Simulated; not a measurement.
## SrGaGeH under changes of volume

One of the cells (19.636 Å³/atom); the others are scaled copies at fixed shape and fractional positions:

```
CELL_PARAMETERS angstrom
4.25020 0.00000 0.00000
-2.12510 3.68078 0.00000
0.00000 0.00000 5.02070
ATOMIC_POSITIONS crystal
Sr 0.33333 0.66667 0.00000
Ge 0.66667 0.33333 0.43520
Ga 0.00000 0.00000 0.55670
H 0.00000 0.00000 0.90670
```

```yaml
Program: an electronic-structure code
Functional: PBE
Potentials_or_basis: built-in PAW
Cutoff: "420 eV (not typed: the program's choice for these potentials)"
k_mesh: 7 × 7 × 6
Occupations: fermi-dirac, width 0.05 eV
Spin: no spin polarisation
```

| volume (Å³/atom) | energy over the lowest point (meV/atom) | pressure (GPa) | gap on the mesh (eV) | largest force (eV/Å) |
| --- | --- | --- | --- | --- |
| 18.458 | 13.09 | 3.7 | 0.62 | 0.151 |
| 18.851 | ? | ? | ? | ? |
| 19.243 | 1.44 | 1.1 | 0.53 | 0.059 |
| 19.636 | 0.00 | 0.1 | 0.41 | 0.020 |
| 20.029 | 1.08 | -0.9 | 0.30 | 0.023 |
| 20.421 | 4.41 | -1.8 | 0.20 | 0.049 |
| 20.814 | 9.73 | -2.5 | 0.12 | 0.078 |

What does the run at 18.851 Å³/atom give?

Energy over the lowest point 5.70 meV/atom; pressure 2.4 GPa; gap on the mesh 0.62 eV; largest force 0.103 eV/Å.

Worked out: A Birch-Murnaghan fit of order 3 (a polynomial in V^(-2/3)) to the other rows has its minimum at 19.66 Å³/atom with B0 = V·E''(V) = 51 GPa and B' = 4.7 at fixed shape and positions, which overstates the stiffness. It gives 5.68 meV/atom at 18.851 Å³/atom, against the run's 5.70, and -dE/dV = 2.4 GPa, against 2.4. A parabola through the other rows of the gap, of slope -3.2 eV per unit of ln V there, gives 0.57 eV, against the run's 0.62.

Energies are extrapolated to zero smearing.

Caveats: odd divisions of the mesh miss points on the zone boundary, where band edges often lie, so the gap on the mesh can be too wide.

A mesh can miss the band edges. Spin-orbit coupling on Ga, Ge, Sr is left out.

Time and hardware: 7 timed runs behind this (PBE single point; inputs of 4 atoms) needed 3.5 to 4.7 s of wall time each (median 4 s), on 2 threads of AMD EPYC 7R43 (Zen 3). Launch command: `dft run input.yaml --threads 2 --pin off --max-ram 5120MiB --backend cpu --events-out ev --progress --plain --runs-dir out`. The hosts were shared with other jobs. The program was a development build.
